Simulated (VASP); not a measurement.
The system is HoHg.

```xyz
2
Lattice="3.6574 -0.0165 0.0288 -0.0165 3.6171 -0.0097 0.0288 -0.0097 3.6640" Properties=species:S:1:pos:R:3 pbc="T T T"
Hg    0.0000    0.0000    0.0000
Ho    1.8348    1.7954    1.8415
```

The cell isn't the ideal one: cell strained at random at fixed volume.

* Program: VASP 6.6.1
* Task: relaxation of cell and atoms
* Functional: RPBE
* Potentials or basis: VASP PAW PBE potentials, release 64 (Hg, Ho_3), 4f in core
* Cutoff: 600 eV
* k mesh: 7 × 7 × 7
* Occupations: gaussian, width 0.1 eV
* Spin: collinear spin, ferromagnetic start
* Starting moments: [0.0, 4.0] μB

At the start: pressure 6.2 GPa; volume 24.23 Å³/atom.

Question: Where does the relaxation end?

Answer: Over 7 steps the energy falls by 38.9 meV/atom and the volume is 26.31 Å³/atom (+8.6 %); space group Pm-3m (No. 221, to 0.05 Å); moment 0.00 μB per cell.

The path:
```
step  energy change (eV)  largest force (eV/Å)  pressure (GPa)  volume (Å³)
   1              0.0000                0.0000            6.18        48.47
   2             -0.0532                0.0000           -2.74        55.32
   3             -0.0766                0.0000           -0.05        52.68
   4             -0.0775                0.0000           -0.02        52.65
   5             -0.0777                0.0000            0.01        52.62
   6             -0.0777                0.0000            0.02        52.62
   7             -0.0777                0.0000            0.02        52.62
```

Final structure:
```
Hg Ho
1.0
     3.74828    0.00116   -0.00111
     0.00112    3.74448    0.00039
    -0.00112    0.00042    3.74889
Hg Ho
1 1
Direct
  0.00000 0.00000 0.00000
  0.50000 0.50000 0.50000
```

Caveat: the magnetic or orbital state may not be the lowest; the PAW data sets were made with another functional, which shifts forces and pressure a little.

Cost: the RPBE cell relaxation behind this (2 atoms in its input) took 8.9 min of wall time on one MPI rank of Intel Xeon Platinum 8488C (Sapphire Rapids). The command was `mpirun -np 1 vasp_std > vasp.out`. The host was shared with other jobs, which can slow a run.
